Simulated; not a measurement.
Runs of the program on BaO. The structure is cubic, space group Fm-3m (No. 225). Conventional cell: a = 5.500 Å, b = 5.500 Å, c = 5.500 Å, α = 90.00°, β = 90.00°, γ = 90.00°. Around Ba (site symmetry m-3m) lie 6 O at 2.75 Å. Around O (site symmetry m-3m) lie 6 Ba at 2.75 Å.

```tsv
task	potentials or basis	spin	cell	k mesh	cutoff (eV)	gap on the mesh (eV)	pressure (GPa)
relaxation of cell and atoms	all-electron LAPW, scalar-relativistic	off	relaxed to 10 GPa	8 × 8 × 8	-	(b)	10.0
band structure	all-electron LAPW, scalar-relativistic	off	as given	6 × 6 × 6	198	1.86	-0.4
relaxation of cell and atoms	all-electron LAPW, scalar-relativistic	off	relaxed	8 × 8 × 8	-	1.84	0.0
relaxation of cell and atoms	all-electron LAPW, scalar-relativistic	off	relaxed to 5 GPa	8 × 8 × 8	-	(a)	5.0
relaxation of cell and atoms	all-electron LAPW, scalar-relativistic	off	relaxed to 20 GPa	8 × 8 × 8	-	0.99	20.0
band structure	all-electron LAPW, relativistic spinors	SOC, no magnetisation	as given	6 × 6 × 6	201	1.81	-0.4
relaxation of cell and atoms	all-electron LAPW, scalar-relativistic	off	relaxed to 30 GPa	8 × 8 × 8	-	0.64	30.0
```

Alike in all rows: level PBEsol; smearing fermi-dirac 0.05 eV; basis error allowed 0.001 eV/atom.

Problem. Fill in the values left out.

Solution. (a) 1.60; (b) 1.39.

Caveats: spin-orbit coupling is left out, which moves the levels of the heavy elements (some runs).

A k mesh can miss the band edges, and rows without SOC leave out spin-orbit coupling on Ba.

Wall time of the runs with 2 atoms in the input: PBEsol band structure, 8.7 s on one thread of Arm Neoverse V1; PBEsol cell relaxation (5 runs), 7.5 to 11 s each on one thread of Intel Xeon 6975P-C (Granite Rapids); PBEsol band structure with spin-orbit coupling, 59 s on one thread of Arm Neoverse V1. Each time covers all that its run computed. The hosts were shared, so the times are rough. The program was a development build.
